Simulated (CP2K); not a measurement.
# NaTiO2 (R-3m) in CP2K: reference runs, part 2 of 2

CP2K 2026.2.

### Step 6. Single point, PBEsol, 10.19 Å³/atom (volume scaled by 0.96)

natio2_eos.inp

```
&GLOBAL
  PROJECT natio2_eos
  RUN_TYPE ENERGY_FORCE
  PRINT_LEVEL LOW
&END GLOBAL
&FORCE_EVAL
  METHOD QS
  STRESS_TENSOR ANALYTICAL
  &DFT
    BASIS_SET_FILE_NAME BASIS_MOLOPT_UZH
    POTENTIAL_FILE_NAME POTENTIAL_UZH
    WFN_RESTART_FILE_NAME previous-RESTART.kp
    &MGRID
      CUTOFF 1350
      REL_CUTOFF 60
      NGRIDS 5
    &END MGRID
    &QS
      METHOD GPW
      EPS_DEFAULT 1.0E-10
    &END QS
    &KPOINTS
      SCHEME MONKHORST-PACK 10 10 10
      GAMMA_CENTERED T
      SYMMETRY T
      SYMMETRY_BACKEND SPGLIB
    &END KPOINTS
    &SCF
      SCF_GUESS RESTART
      EPS_SCF 1.0E-6
      MAX_SCF 100
      ADDED_MOS 17
      CHOLESKY OFF
      EPS_EIGVAL 1.0E-7
      &DIAGONALIZATION ON
        ALGORITHM STANDARD
      &END DIAGONALIZATION
      &MIXING ON
        METHOD BROYDEN_MIXING
        ALPHA 0.4
        BETA 1.5
        NBUFFER 8
      &END MIXING
      &SMEAR ON
        METHOD FERMI_DIRAC
        ELECTRONIC_TEMPERATURE [K] 580.226
      &END SMEAR
    &END SCF
    &XC
      &XC_FUNCTIONAL
        &GGA_X_PBE_SOL
        &END GGA_X_PBE_SOL
        &GGA_C_PBE_SOL
        &END GGA_C_PBE_SOL
      &END XC_FUNCTIONAL
    &END XC
    &PRINT
      &KPOINTS ON
      &END KPOINTS
      &MULLIKEN ON
      &END MULLIKEN
      &MO ON
        ENERGIES T
        OCCUPATION_NUMBERS T
        &EACH
          QS_SCF 0
        &END EACH
        ADD_LAST NUMERIC
      &END MO
    &END PRINT
  &END DFT
  &SUBSYS
    &CELL
      A 5.5957360413 0.0000000000 0.0000000000
      B 4.8062497476 2.8656980314 0.0000000000
      C 4.8062497476 1.3240991403 2.5414536537
      PERIODIC XYZ
    &END CELL
    &COORD
      Ti  7.6041177682 2.0948985859 1.2707268269
      Na  0.0000000000 0.0000000000 0.0000000000
      O   3.5921303320 0.9896149668 0.6002821784
      O   11.6161052045 3.2001822049 1.9411714753
    &END COORD
    &KIND Ti
      BASIS_SET TZVP-MOLOPT-PBE-GTH-q12
      POTENTIAL GTH-PBE-q12
    &END KIND
    &KIND Na
      BASIS_SET TZVP-MOLOPT-PBE-GTH-q9
      POTENTIAL GTH-PBE-q9
    &END KIND
    &KIND O
      BASIS_SET TZVP-MOLOPT-PBE-GTH-q6
      POTENTIAL GTH-PBE-q6
    &END KIND
    &PRINT
      &ATOMIC_COORDINATES ON
      &END ATOMIC_COORDINATES
      &CELL ON
      &END CELL
    &END PRINT
  &END SUBSYS
  &PRINT
    &FORCES ON
    &END FORCES
    &STRESS_TENSOR ON
    &END STRESS_TENSOR
  &END PRINT
&END FORCE_EVAL
```

Potentials or basis: POTENTIAL_UZH Ti GTH-PBE-q12, Na GTH-PBE-q9, O GTH-PBE-q6; TZVP-MOLOPT-PBE-GTH basis.

On the command line:

```console
$ OMP_NUM_THREADS=1 mpirun -n 3 cp2k.psmp -i natio2_eos.inp -o natio2_eos.out
```

The run converged. Its results:

- Free energy: -3753.9447 eV
- Pressure: 4.7 GPa
- Largest force: 0.449 eV/Å
- Band gap on the k mesh: none (metal or under the smearing width)
- Mulliken charges: Ti +1.58; Na +0.70; O -1.14 e

Caveat: Mulliken charges move with the basis; the potentials were made for another functional, which shifts forces and pressure; the basis of atomic orbitals isn't converged, which shifts pressures, moduli and gaps; an odd number of electrons without spin polarisation forces a metal; a magnetic or distorted state may lie lower; semilocal functionals often make such compounds metallic where correlation or magnetic order opens a gap, which also shifts bond lengths.

### Step 7. Single point, PBEsol, 11.04 Å³/atom (volume scaled by 1.04)

natio2_eos.inp, as its differences from that of step 6:

```diff
@@ -73,5 +73,5 @@
     &CELL
-      A 5.5957360413 0.0000000000 0.0000000000
-      B 4.8062497476 2.8656980314 0.0000000000
-      C 4.8062497476 1.3240991403 2.5414536537
+      A 5.7470448817 0.0000000000 0.0000000000
+      B 4.9362108591 2.9431865767 0.0000000000
+      C 4.9362108591 1.3599028136 2.6101746230
       PERIODIC XYZ
@@ -79,6 +79,6 @@
     &COORD
-      Ti  7.6041177682 2.0948985859 1.2707268269
+      Ti  7.8097333000 2.1515446952 1.3050873115
       Na  0.0000000000 0.0000000000 0.0000000000
-      O   3.5921303320 0.9896149668 0.6002821784
-      O   11.6161052045 3.2001822049 1.9411714753
+      O   3.6892616246 1.0163741798 0.6165138232
+      O   11.9302049753 3.2867152105 1.9936607998
     &END COORD
```

On the command line:

```console
$ OMP_NUM_THREADS=1 mpirun -n 3 cp2k.psmp -i natio2_eos.inp -o natio2_eos.out
```

Hardware: 3 MPI ranks of Intel Xeon Platinum 8488C (Sapphire Rapids), shared host.

Results (log left out):

- Free energy: -3753.8997 eV
- Pressure: -8.0 GPa
- Largest force: 0.296 eV/Å
- Band gap on the k mesh: none (metal or under the smearing width)
- Mulliken charges: Ti +1.55; Na +0.72; O -1.13 e

Caveat: Mulliken charges move with the basis; the potentials were made for another functional, which shifts forces and pressure; the basis of atomic orbitals isn't converged, which shifts pressures, moduli and gaps; an odd number of electrons without spin polarisation forces a metal; a magnetic or distorted state may lie lower; semilocal functionals often make such compounds metallic where correlation or magnetic order opens a gap, which also shifts bond lengths.

### Step 8. Single point, PBEsol, 9.98 Å³/atom (volume scaled by 0.94)

natio2_eos.inp, as its differences from that of step 7:

```diff
@@ -73,5 +73,5 @@
     &CELL
-      A 5.7470448817 0.0000000000 0.0000000000
-      B 4.9362108591 2.9431865767 0.0000000000
-      C 4.9362108591 1.3599028136 2.6101746230
+      A 5.5566037398 0.0000000000 0.0000000000
+      B 4.7726385099 2.8456575293 0.0000000000
+      C 4.7726385099 1.3148394028 2.5236806690
       PERIODIC XYZ
@@ -79,6 +79,6 @@
     &COORD
-      Ti  7.8097333000 2.1515446952 1.3050873115
+      Ti  7.5509403798 2.0802484661 1.2618403345
       Na  0.0000000000 0.0000000000 0.0000000000
-      O   3.6892616246 1.0163741798 0.6165138232
-      O   11.9302049753 3.2867152105 1.9936607998
+      O   3.5670097176 0.9826943560 0.5960842635
+      O   11.5348710420 3.1778025761 1.9275964055
     &END COORD
```

On the command line:

```console
$ OMP_NUM_THREADS=1 mpirun -n 3 cp2k.psmp -i natio2_eos.inp -o natio2_eos.out
```

Hardware: 3 MPI ranks of Intel Xeon Platinum 8488C (Sapphire Rapids), shared host.

It converged, with:

| Quantity | Value |
| --- | --- |
| Free energy | -3753.9087 eV |
| Pressure | 8.9 GPa |
| Largest force | 0.675 eV/Å |
| Band gap on the k mesh | none (metal or under the smearing width) |
| Mulliken charges | Ti +1.58; Na +0.70; O -1.14 e |

Caveat: Mulliken charges move with the basis; the potentials were made for another functional, which shifts forces and pressure; the basis of atomic orbitals isn't converged, which shifts pressures, moduli and gaps; an odd number of electrons without spin polarisation forces a metal; a magnetic or distorted state may lie lower; semilocal functionals often make such compounds metallic where correlation or magnetic order opens a gap, which also shifts bond lengths.

### Step 9. Single point, PBEsol, 11.25 Å³/atom (volume scaled by 1.06)

natio2_eos.inp, as its differences from that of step 8:

```diff
@@ -73,5 +73,5 @@
     &CELL
-      A 5.5566037398 0.0000000000 0.0000000000
-      B 4.7726385099 2.8456575293 0.0000000000
-      C 4.7726385099 1.3148394028 2.5236806690
+      A 5.7836512500 0.0000000000 0.0000000000
+      B 4.9676525404 2.9619334934 0.0000000000
+      C 4.9676525404 1.3685648485 2.6268003874
       PERIODIC XYZ
@@ -79,6 +79,6 @@
     &COORD
-      Ti  7.5509403798 2.0802484661 1.2618403345
+      Ti  7.8594781654 2.1652491710 1.3134001937
       Na  0.0000000000 0.0000000000 0.0000000000
-      O   3.5670097176 0.9826943560 0.5960842635
-      O   11.5348710420 3.1778025761 1.9275964055
+      O   3.7127607399 1.0228480753 0.6204407688
+      O   12.0061955909 3.3076502666 2.0063596186
     &END COORD
```

Potentials or basis: POTENTIAL_UZH Ti GTH-PBE-q12, Na GTH-PBE-q9, O GTH-PBE-q6; TZVP-MOLOPT-PBE-GTH basis.

On the command line:

```console
$ OMP_NUM_THREADS=1 mpirun -n 3 cp2k.psmp -i natio2_eos.inp -o natio2_eos.out
```

Hardware: 3 MPI ranks of Intel Xeon Platinum 8488C (Sapphire Rapids), shared host.

The run converged. Its results:

* Free energy: -3753.8507 eV
* Pressure: -10.4 GPa
* Largest force: 0.449 eV/Å
* Band gap on the k mesh: none (metal or under the smearing width)
* Mulliken charges: Ti +1.54; Na +0.72; O -1.13 e

Caveat: Mulliken charges move with the basis; the potentials were made for another functional, which shifts forces and pressure; the basis of atomic orbitals isn't converged, which shifts pressures, moduli and gaps; an odd number of electrons without spin polarisation forces a metal; a magnetic or distorted state may lie lower; semilocal functionals often make such compounds metallic where correlation or magnetic order opens a gap, which also shifts bond lengths.

### Step 10. Equation of state, PBEsol

Potentials or basis: POTENTIAL_UZH Ti GTH-PBE-q12, Na GTH-PBE-q9, O GTH-PBE-q6; TZVP-MOLOPT-PBE-GTH basis.

This step only gathers the single runs of the series.

Results:

| Item | Value |
| --- | --- |
| Equilibrium volume | 10.46 Å³/atom |
| Bulk modulus at fixed shape and positions | 169 GPa |
| Pressure derivative of the bulk modulus | 4.5 |

Energy against volume, from the lowest point:
| volume (Å³/atom) | energy (meV/atom) |
| --- | --- |
| 9.976 | 12.77 |
| 10.188 | 3.77 |
| 10.401 | 0.00 |
| 10.613 | 0.91 |
| 10.825 | 6.12 |
| 11.038 | 15.01 |
| 11.250 | 27.27 |

Caveat: the cell was scaled at fixed shape and fractional positions, which overstates the stiffness of a crystal with free parameters, most of all of layers and chains; the potentials were made for another functional, which shifts forces and pressure; the basis of atomic orbitals isn't converged, which shifts pressures, moduli and gaps.

### Step 11. Single point, PBEsol (atoms moved at random, drawn with an rms of 0.05 Å)

natio2_scf.inp

```
&GLOBAL
  PROJECT natio2_scf
  RUN_TYPE ENERGY_FORCE
  PRINT_LEVEL LOW
&END GLOBAL
&FORCE_EVAL
  METHOD QS
  STRESS_TENSOR ANALYTICAL
  &DFT
    BASIS_SET_FILE_NAME BASIS_MOLOPT_UZH
    POTENTIAL_FILE_NAME POTENTIAL_UZH
    &MGRID
      CUTOFF 1350
      REL_CUTOFF 60
      NGRIDS 5
    &END MGRID
    &QS
      METHOD GPW
      EPS_DEFAULT 1.0E-10
    &END QS
    &KPOINTS
      SCHEME MONKHORST-PACK 10 10 10
      GAMMA_CENTERED T
      SYMMETRY T
      SYMMETRY_BACKEND SPGLIB
    &END KPOINTS
    &SCF
      SCF_GUESS ATOMIC
      EPS_SCF 1.0E-6
      MAX_SCF 100
      ADDED_MOS 17
      CHOLESKY OFF
      EPS_EIGVAL 1.0E-7
      &DIAGONALIZATION ON
        ALGORITHM STANDARD
      &END DIAGONALIZATION
      &MIXING ON
        METHOD BROYDEN_MIXING
        ALPHA 0.4
        BETA 1.5
        NBUFFER 8
      &END MIXING
      &SMEAR ON
        METHOD FERMI_DIRAC
        ELECTRONIC_TEMPERATURE [K] 580.226
      &END SMEAR
    &END SCF
    &XC
      &XC_FUNCTIONAL
        &GGA_X_PBE_SOL
        &END GGA_X_PBE_SOL
        &GGA_C_PBE_SOL
        &END GGA_C_PBE_SOL
      &END XC_FUNCTIONAL
    &END XC
    &PRINT
      &KPOINTS ON
      &END KPOINTS
      &MULLIKEN ON
      &END MULLIKEN
      &MO ON
        ENERGIES T
        OCCUPATION_NUMBERS T
        &EACH
          QS_SCF 0
        &END EACH
        ADD_LAST NUMERIC
      &END MO
      &LOWDIN ON
      &END LOWDIN
      &HIRSHFELD ON
        SHAPE_FUNCTION DENSITY
      &END HIRSHFELD
      &E_DENSITY_CUBE ON
        STRIDE 2
      &END E_DENSITY_CUBE
      &V_HARTREE_CUBE ON
        STRIDE 2
      &END V_HARTREE_CUBE
      &ELF_CUBE ON
        STRIDE 2
      &END ELF_CUBE
    &END PRINT
  &END DFT
  &SUBSYS
    &CELL
      ABC 5.6723994862 5.6723994861 5.6723994862
      ALPHA_BETA_GAMMA 30.8052608482 30.8052608486 30.8052608484
      PERIODIC XYZ
    &END CELL
    &COORD
      Ti  7.7575667374 2.0939591761 1.3309950749
      Na  -0.0006389195 0.0473650275 0.0044543750
      O   3.6836613796 1.0066630049 0.6554526513
      O   11.8061236224 3.2036323330 1.9722859567
    &END COORD
    &KIND Ti
      BASIS_SET TZVP-MOLOPT-PBE-GTH-q12
      POTENTIAL GTH-PBE-q12
    &END KIND
    &KIND Na
      BASIS_SET TZVP-MOLOPT-PBE-GTH-q9
      POTENTIAL GTH-PBE-q9
    &END KIND
    &KIND O
      BASIS_SET TZVP-MOLOPT-PBE-GTH-q6
      POTENTIAL GTH-PBE-q6
    &END KIND
    &PRINT
      &ATOMIC_COORDINATES ON
      &END ATOMIC_COORDINATES
      &CELL ON
      &END CELL
      &SYMMETRY ON
      &END SYMMETRY
    &END PRINT
  &END SUBSYS
  &PRINT
    &FORCES ON
    &END FORCES
    &STRESS_TENSOR ON
    &END STRESS_TENSOR
  &END PRINT
&END FORCE_EVAL
```

On the command line:

```console
$ OMP_NUM_THREADS=1 mpirun -n 3 cp2k.psmp -i natio2_scf.inp -o natio2_scf.out
```

Hardware: 3 MPI ranks of Intel Xeon Platinum 8488C (Sapphire Rapids), shared host.

The run converged. Its results:

```
Free energy            : -3753.9321 eV
Pressure               : -3.1 GPa
Band gap on the k mesh : none (metal or under the smearing width)
Mulliken charges       : Ti +1.57; Na +0.71; O -1.15, -1.13 e
Hirshfeld charges      : Ti +0.33; Na +0.28; O -0.30 e
```

Stress tensor (GPa, compression positive):
```
 1.40  1.05  0.41
 1.05 -5.10  0.30
 0.41  0.30 -5.60
```

Caveat: the forces don't sum to zero, a sign of grid noise; Mulliken charges move with the basis; the magnetic or orbital state may not be the lowest; the potentials were made for another functional, which shifts forces and pressure; the basis of atomic orbitals isn't converged, which shifts pressures, moduli and gaps; an odd number of electrons without spin polarisation forces a metal; a magnetic or distorted state may lie lower; semilocal functionals often make such compounds metallic where correlation or magnetic order opens a gap, which also shifts bond lengths.
